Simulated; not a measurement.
## HfW$_{2}$ under pressure: fit and missing row

HfW$_{2}$, Fd-3m, a = 7.586 Å. The structure is a COD entry; whether it is the stable form wasn't checked. The program: r2SCAN, PAW, 500 eV, Γ-centred 8×8×8 mesh on 6 atoms, Gaussian smearing 0.10 eV; no spin polarisation. Cell and atoms are relaxed at each pressure, and no other structure is tried, so the rows at high pressure may lie past a change of phase.

| V (Å³/atom) | P (GPa) |
| --- | --- |
| 15.150 | 59.98 |
| 16.344 | 30.00 |
| ? | 15.00 |
| 17.604 | 8.00 |
| 17.959 | 3.00 |
| 18.189 | 0.00 |
| 18.433 | -3.00 |

**Question.** Take V0 = 18.189 Å³/atom, fit the third-order Birch–Murnaghan form to the other rows, and predict the missing volume.

**Answer.** With the Eulerian strain f = ½[(V0/V)^(2/3) − 1] and y = P/[3f(1 + 2f)^(5/2)], the form is the line y = B0 + 1.5 B0 (B0′ − 4) f. Rows (f, y): 0.06481, 227.5; 0.03695, 226.5; 0.01102, 229.1; 0.00426, 229.8; -0.00442, 231.3. Means f = 0.02252, y = 228.84; Σ(Δf)² = 0.003188, ΣΔfΔy = -0.1772; the slope is their ratio. y = 230.1 − 55.59 f GPa, so B0 = 230.1 GPa and B0′ = 4 + 2 × (-55.59)/(3 × 230.1) = 3.84. P = 15.00 GPa is met at f = 0.01981 (y = 229.00), so V = V0 (1 + 2f)^(−3/2) = 17.159 Å³/atom. The run gave 17.155 Å³/atom, so the fit is 0.004 Å³/atom too high, within the rms miss on the fitted rows (0.006 Å³/atom).

The mesh isn't the same in all rows (8×8×8, 10×10×10). Spin–orbit coupling is left out, which can shift energies with elements as heavy as these.

Time and hardware: 7 of the runs behind this (inputs of 6 atoms) needed 25 s to 2.3 min of wall time each (median 39 s), on one thread of AMD EPYC 9R45 (Zen 5) or Arm Neoverse V1. Of these: r2SCAN cell relaxation, 2.3 min. Launch command: `dft run input.yaml --threads 1 --pin off --max-ram 2560MiB --backend cpu --events-out ev --progress --plain --runs-dir out`. The hosts were shared with other jobs. The program was a development build.
